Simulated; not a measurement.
Clean, relaxed (010) surface of ZrSi$_{2}$, space group Cmcm (No. 63) (top face towards +c; atoms held fixed, by place in the list: 1, 2, 3, 4, 5, 6):

```yaml
crystal:
  lattice:
    - [3.65677, 0.00000, 0.00000]
    - [0.00000, 3.67426, 0.00000]
    - [0.00000, 0.00000, 29.45310]
  atoms:
    - { symbol: Si, position: [0.25000, 0.50000, 0.28859] }
    - { symbol: Si, position: [0.75000, 0.00000, 0.28882] }
    - { symbol: Zr, position: [0.75000, 0.50000, 0.36056] }
    - { symbol: Si, position: [0.25000, 0.00000, 0.38566] }
    - { symbol: Si, position: [0.75000, 0.00000, 0.43903] }
    - { symbol: Zr, position: [0.25000, 0.50000, 0.46413] }
    - { symbol: Si, position: [0.25000, 0.00000, 0.53655] }
    - { symbol: Si, position: [0.75000, 0.50000, 0.53647] }
    - { symbol: Zr, position: [0.75000, 0.00000, 0.60776] }
    - { symbol: Si, position: [0.25000, 0.50000, 0.63579] }
    - { symbol: Si, position: [0.75000, 0.50000, 0.69210] }
    - { symbol: Zr, position: [0.25000, 0.00000, 0.70694] }
```

The calculation used an electronic-structure code, DFT PBEsol, scalar-relativistic, plane waves, PAW. Plane waves to 420 eV, a k mesh through Γ of 8×8×1 on the computed 12-atom cell and Gaussian smearing (0.10 eV); no spin polarisation. The cell repeats along c with a dipole correction in the vacuum.

Cu (atom) is put at the hollow (Zr-Zr) at (0.75, 0.00) site, one adsorbate per 13.4 Å², and relaxed. E_ads counts from the clean slab and the free adsorbate (spin-polarised where it has unpaired electrons); negative means bound. Heights count from the highest slab atom after relaxation. Bonded neighbours lie within 1.25 times the sum of covalent radii (1.35 for H) and, on that scale, within 12 % of the closest. With the adsorbate the cell is lengthened along c to keep the vacuum.

Question: How strongly does it bind, and where does its anchoring atom end?

Answer: -3.09 eV; at (0.75, 0.00), 2 bonded neighbours (Zr).

Question: How high does its anchoring atom sit over the highest slab atom, and what is the shortest contact with the surface?

Answer: 1.92 Å; Cu–Zr 2.65 Å.

Question: The clean face has a work function of 3.39 eV. How does the adsorbate change it?

Answer: By +0.87 eV.

Each end is the local minimum or symmetric point that its start leads to.

The adsorbed runs have no spin polarisation, so weakly bound open-shell ends lie too high.

Wall times, where recorded: PBEsol single point, 54 s on one thread (processor not recorded); PBEsol relaxation (4 runs, 12 to 13 atoms), 2.7 to 13 min each on one thread of Intel Xeon 6975P-C (Granite Rapids); PBEsol cell relaxation (6 atoms), 9 min on one thread of Intel Xeon at 2.5 GHz (Skylake/Cascade Lake). Launch command of the longest: `dft run input.yaml --threads 1 --pin off --max-ram 2560MiB --backend cpu --events-out ev --progress --plain --runs-dir out`. This isn't a like-for-like benchmark. Some hosts were shared, and the program was a development build.
